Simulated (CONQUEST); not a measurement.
**BN under changes of volume**

One of the cells (5.959 Å³/atom); the others are scaled copies at fixed shape and fractional positions:

```
N B
1.0
     2.56397    0.00000    0.00000
     0.00000    2.56397    0.00000
     0.00000    0.00000    3.62600
N B
2 2
Direct
  0.00000 0.50000 0.75000
  0.50000 0.00000 0.25000
  0.00000 0.00000 0.00000
  0.50000 0.50000 0.50000
```

The cell is a database's computed one.

| Item | Value |
| --- | --- |
| Program | CONQUEST 1.3 |
| Functional | PBEsol |
| Potentials or basis | PseudoDojo NC PBEsol, DZP, grid of 32 × 32 × 40 points |
| k mesh | 10 × 10 × 7 |
| Occupations | fermi-dirac, width 0.05 eV |
| Spin | no spin polarisation |

| volume (Å³/atom) | energy over the lowest point (meV/atom) | pressure (GPa) | gap on the mesh (eV) |
| --- | --- | --- | --- |
| 5.602 | ? | ? | ? |
| 5.721 | 5.99 | 12.6 | 4.40 |
| 5.840 | 0.00 | 3.9 | 4.38 |
| 5.959 | 0.11 | -3.9 | 4.35 |
| 6.078 | 5.47 | -10.4 | 4.33 |
| 6.198 | 15.68 | -17.1 | 4.30 |
| 6.317 | 30.63 | -22.9 | 4.28 |

Question: What does the run at 5.602 Å³/atom give?

Answer: Energy over the lowest point 18.83 meV/atom; pressure 22.1 GPa; gap on the mesh 4.43 eV.

Worked out: A Birch-Murnaghan fit of order 3 (a polynomial in V^(-2/3)) to the other rows has its minimum at 5.90 Å³/atom with B0 = V·E''(V) = 374 GPa and B' = 3.3. It gives 18.24 meV/atom at 5.602 Å³/atom, against the run's 18.83, and -dE/dV = 21.1 GPa, against 22.1. A straight line through the other rows of the gap, of slope -1.24 eV per unit of ln V, extrapolates to 4.43 eV, against the run's 4.43.

Energies are extrapolated to zero smearing.

Caveats: an odd mesh through Γ misses points on the zone boundary, where band edges often lie; the basis of atomic orbitals isn't converged, which shifts pressures, moduli and gaps; the run breaks the cell's symmetry a little.

Time and hardware: 7 timed runs behind this (PBEsol equation of state) needed 2.7 to 3.5 min of wall time each (median 2.9 min), on one thread of Intel Xeon Platinum 8488C (Sapphire Rapids). Launch command: `OMP_NUM_THREADS=1 Conquest`. The hosts were shared, so the times are rough.
